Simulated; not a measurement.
**Pb (Lead): how the settings move a single-point run**

Question: which choices in the input matter for Pb (Lead)?

Method: reference: DFT, r2SCAN, all-electron LAPW, scalar-relativistic; levels and slopes on a fine mesh, independent-particle optical spectra.

1 further run of the same task is left out (set aside as unsound or not needed).

**Experimental background.**

Face-centred cubic lead: measured values for comparison with calculation

The experimental lattice constant is quoted as 4.95 Å [5] and the nearest-neighbour distance as 3.5 Å [7]; the two agree geometrically. The former matches the usual room-temperature constant, which thermal expansion and zero-point motion put roughly 0.04 Å above that of a static lattice.

X-ray photoemission places Pb 4f₇/₂ at 136.86 eV below the Fermi level in a sputter-cleaned foil [1], and at 136.9 eV in a film of nominally 8 nm on the carbon buffer layer of SiC, at room temperature [2]. The film's 4f spin-orbit splitting is 4.86 eV [2], a direct check on the treatment of the core. In a partly oxidised Sn-Pb deposit on silicon, the metallic components lie at 136.9 and 141.9 eV, with C 1s set to 284.5 eV [3]. Their separation of 5.0 eV is a less suitable reference for pure lead, since the deposit is mixed and its spectrum also holds oxide components.

Tunnelling at 2.1 K between a silver-capped lead tip and film shows strong-coupling features at 4.5 and 8.5 meV, measured from the gap edge at 2Δ and matched to transverse and longitudinal phonons [4]. They are best set beside peaks in the phonon density of states, not single modes.

The superconducting transition lies at about 7.24 K in the resistance of a 200 nm film [9], and is quoted as 7.2 K for elemental lead at ambient pressure [5]. The specific-heat jump of 44.6 ± 0.5 mJ/mol/K comes from AC calorimetry in a pressure cell, which the source calls semi-quantitative because of the pressure medium and addenda [5]. The stated error is therefore no measure of absolute accuracy, and the value lies below the 52.9 to 57.5 mJ/mol/K that the source cites from the literature, which are the better reference.

The resistivity of a 50 nm film rises by 27.8 μΩ cm between 7 and 300 K, against a published bulk value of 21 μΩ cm [6]; it is a doubtful test of bulk transport.

Photoemission below 70 K from films on Bi-terminated Si(111) gives in-plane quantum-well masses of 2.75, 3.17 and 2.09 mₑ at 10, 12 and 19 monolayers; the 12-layer state lies 690 meV below the Fermi level [8]. These call for slab calculations that include the interface.

Sources

[1] "Unusual Valence State in the Antiperovskites Sr$_3$SnO and Sr$_3$PbO Revealed by X-ray Photoelectron Spectroscopy" (2019, arXiv:1909.12270)
[2] "Momentum microscopy of Pb-intercalated graphene on SiC: charge neutrality and electronic structure of interfacial Pb" (2022, arXiv:2204.07650)
[3] "Sn/Pb ratio variation in spherical structures deposited on silicon surface using plasma focus" (2023, doi:10.1016/j.heliyon.2023.e17098)
[4] "Josephson scanning tunneling microscopy: A local and direct probe of the superconducting order parameter" (2009, arXiv:0909.3112)
[5] "Use of Cernox thermometers in AC specific heat measurements under pressure" (2019, arXiv:1901.05089)
[6] "Vortex configurations in a Pb/Cu microdot with a 2x2 antidot cluster" (1998, arXiv:cond-mat/9806072)
[7] "On the floating of the topological surface state on top of a thick lead layer: The case of the Pb/Bi2Se3 interface" (2023, arXiv:2308.13316)
[8] "Controlling the effective mass of quantum well states in Pb/Si(111) by interface engineering" (2010, arXiv:1010.5371)
[9] "Experimental verification of contact-size estimates in point-contact spectroscopy on superconductor/ferromagnet heterocontacts" (2012, arXiv:1209.2821)

This is context; the session makes no direct comparison.

## (1) The system as given

Symmetry: Fm-3m, No. 225, cubic system. Conventional cell: a = 5.004 Å, b = 5.004 Å, c = 5.004 Å, α = 90.00°, β = 90.00°, γ = 90.00°. Pb (site symmetry m-3m) has 12 Pb at 3.54 Å as nearest neighbours.

As a file:

```
Pb
1.0
     0.00000    2.50210    2.50210
     2.50210    0.00000    2.50210
     2.50210    2.50210    0.00000
Pb
1
Direct
  0.00000 0.00000 0.00000
```

## (2) The reference run

Input file input.yaml:

```yaml
crystal:
  lattice:
    - [0.0, 2.50210073826, 2.50210073826]
    - [2.50210073826, 0.0, 2.50210073826]
    - [2.50210073826, 2.50210073826, 0.0]
  atoms:
    - { symbol: Pb, position: [0.0, 0.0, 0.0] }
kpoints:
  mp_grid: { grid: [12, 12, 12] }
scf:
  occupations: { method: fermi_dirac, width: 0.05 }
hamiltonian:
  xc: r2scan
  pseudopotentials: { kind: all_electron, lapw: { basis_error: 0.001 } }
output:
  forces: true
  stress: true
  eigenvalues: true
  eigenstates:
    nscf_kmesh: { grid: [20, 20, 20] }
    de_dk: true
    e_range: [-14, 14]
  optics:
    e_range: [0, 20]
    de: 0.2
    sigma: 0.1
    bands: { spectra_wanted_up_to: 20 }
    nscf_kmesh: { grid: [20, 20, 20] }
    drude_damping: 0.03
checkpoint:
  write: ck
  write_wavefunctions: false
```

The run is started by

```sh
> dft run input.yaml --threads 1 --pin off --max-ram 3072MiB --backend cpu --events-out ev --progress --plain --runs-dir out
```

Excerpt of the output:

```text
[...]
Basis set: ecut = 149.86969572267006 eV, 137 PW (Γ), exchange–correlation at level 3
[...]
k-points: 72 of 1728
[...]
SCF iter   1: F=—  HF=-568134.273940 eV  |F-HF|=—  |Δ(HF+E_count)|=         —  Δρ=2.57e-3  dr2=1.82e-3  dr2_τ=5.19e-1  ethr=5.03e-6  ⟨swp⟩=3.9  Hψ=10751  notcnv=0
preconditioner: auto → LDOS  [metal: Δε(μ)=0.097 eV  Ē_g=20.559 eV  σ=0.050 eV  W_gap=0.43  n_scr=14 (ndim 8)  ℏωp=24.8 eV  f_vac=0.033  D(μ)=1.11/eV (n_scr^D=14)  β→1.0]
SCF iter   2: F=—  HF=-568134.277051 eV  |F-HF|=—  |Δ(HF+E_count)|=   3.11e-3  Δρ=1.28e-3  dr2=3.96e-4  dr2_τ=8.72e-2  ethr=5.03e-6  ⟨swp⟩=3.0  Hψ=5056  notcnv=0
[...]
SCF iter   9: F=—  HF=-568134.276413 eV  |F-HF|=—  |Δ(HF+E_count)|=   1.63e-9  Δρ=1.26e-7  dr2=3.55e-12  dr2_τ=2.32e-11  ethr=2.01e-12 (applied; sched 1.00e-12)  ⟨swp⟩=3.0  Hψ=4830  notcnv=0
SCF iter  10: F=-568134.276413 eV  HF=-568134.276413 eV  |F-HF|=0.00e0  |Δ(HF+E_count)|=  5.82e-10  Δρ=1.83e-8  dr2=6.63e-14  dr2_τ=9.06e-13  ethr=1.90e-12 (applied; sched 1.00e-12)  ⟨swp⟩=2.1  Hψ=4689  notcnv=0
[...]
SCF converged after 10 iterations
Free energy (F): -568134.276413 eV
[...]
E sigma→0 (E₀):  -568134.272021 eV
[...]
Fermi energy:    15.026421 eV
[...]
  P = ⅓ Tr σ = 0.0090 GPa (0.090 kbar)
[...]
```

Wall time 26 s (1 thread of AMD EPYC 9R45 (Zen 5), shared host); peak memory 0.46 GiB.

## (3) Changing settings: n_extra_bands 32

Edit input.yaml of step 2 so:

```diff
@@ -11,2 +11,3 @@
   occupations: { method: fermi_dirac, width: 0.05 }
+  n_extra_bands: 32
 hamiltonian:
```

The run is started by

```sh
> dft run input.yaml --threads 1 --pin off --max-ram 3072MiB --backend cpu --events-out ev --progress --plain --runs-dir out
```

What it wrote, cut to the lines that bear on the results:

```text
LAPW: plane waves up to 6.601 Å⁻¹, error target 1.0e-3 eV per atom; small_component_spin mean_spin; Pb in spheres of 1.769 Å, 36 of its electrons in bands, Dirac shells [] (how accurate: hamiltonian.pseudopotentials.lapw.basis_error, Limitations)
scf.n_extra_bands = 32 over 18 filled bands (N_el = 36.0): the run solves 50 bands
[...]
Pseudopotentials: kind: all_electron
Pseudopotential: Pb, LAPW, valence charge 36, lapw/all_electron/scalar/gaussian/Pb, Koelling and Harmon's equation, gaussian nucleus
Functional definition: r2SCAN
[...]
Crystal: 1 atoms, lattice volume = 31.329 Å³
Basis set: ecut = 166.0070961174893 eV, 169 PW (Γ), exchange–correlation at level 3
Bands: 50, of which v1, the nominal top of the filled ones, is band 18 counted from 1 (17 counted from 0)
Symmetry: 48 space group operations
Space group: Fm-3m (ITA 225), of the structure as read, at distance tolerance 3.2e-5 Å
k-points: 72 of 1728
[...]
SCF iter   1: F=—  HF=-568134.274073 eV  |F-HF|=—  |Δ(HF+E_count)|=         —  Δρ=2.58e-3  dr2=1.82e-3  dr2_τ=5.20e-1  ethr=5.06e-6  ⟨swp⟩=5.0  Hψ=26251  notcnv=0
[...]
the basis was enlarged: its passes take 4.4 MiB over the memory plan, 1 of 1 planned eigensolver slots
[...]
SCF iter  10: F=-568134.276573 eV  HF=-568134.276573 eV  |F-HF|=1.16e-10  |Δ(HF+E_count)|=  8.15e-10  Δρ=1.92e-8  dr2=7.81e-14  dr2_τ=9.83e-13  ethr=3.43e-12 (applied; sched 1.00e-12)  ⟨swp⟩=2.0  Hψ=8415  notcnv=0
[...]
NSCF: frozen V_eff on 256 k-points
NSCF: frozen V_eff on 256 k-points
SCF converged after 10 iterations
Free energy (F): -568134.276573 eV
[...]
E sigma→0 (E₀):  -568134.272181 eV
Entropy (-TS):   -0.008784 eV (-8.784 meV/atom)
Fermi energy:    15.026394 eV
[...]
--- Forces (eV/Å), atoms counted from 1 ---
  atom   1  Pb    -0.00000000    -0.00000000     0.00000000
[...]
--- Stress (GPa, compression-positive) ---
        0.006739      -0.000000       0.000000
       -0.000000       0.006739       0.000000
        0.000000       0.000000       0.006739
  P = ⅓ Tr σ = 0.0067 GPa (0.067 kbar)
--- Band table (eV; the first three rows and the last of 72) ---
[...]
--- Fermi surface from the table of eigenstates, both spin states counted (twice the sheets' area in a run without spin) ---
  How far the three rows differ hints at the mesh's error and does not bound it.
  reading                E - E_F (eV)   area (Å⁻²)  resistivity times mean free path along x, y, z (Ω·m²), under one mean free path over the surface
  by tetrahedra                0.0031       36.920  8.2804e-16  8.2804e-16  8.2804e-16
  by the states' slopes       -0.0126       36.688  8.3328e-16  8.3328e-16  8.3328e-16
  on every second point        0.0337       36.439  8.3898e-16  8.3898e-16  8.3898e-16
```

It took 41 s on 1 thread of AMD EPYC 9R45 (Zen 5), shared host; peak memory 0.53 GiB.

With the changed band count the energy agrees within 0.5 meV/atom.

## (4) All runs together

```tsv
run	ending	energy change	pressure (GPa)	gap (eV)	force (eV/Å)	cycles	time
reference	converged	0	0.0	0.00	0.00	-	26 s
1: n_extra_bands 32	converged	-0.2 meV/atom	0.0	0.00	0.00	10	41 s
```

Residual by cycle in the longest SCF loop of each run; runs are numbered as in the table. The quantity is the density residual dr2, in eV.

```tsv
cycle	reference	run 1
1	0.00182	0.00182
2	4.0e-4	3.9e-4
3	1.5e-4	1.5e-4
4	4.7e-5	4.8e-5
5	7.4e-6	7.6e-6
6	4.7e-7	4.8e-7
7	7.0e-9	7.0e-9
8	5.7e-11	5.6e-11
9	3.6e-12	3.6e-12
10	6.6e-14	7.8e-14
```

The changed band count doesn't alter the result here (within 0.5 meV/atom).
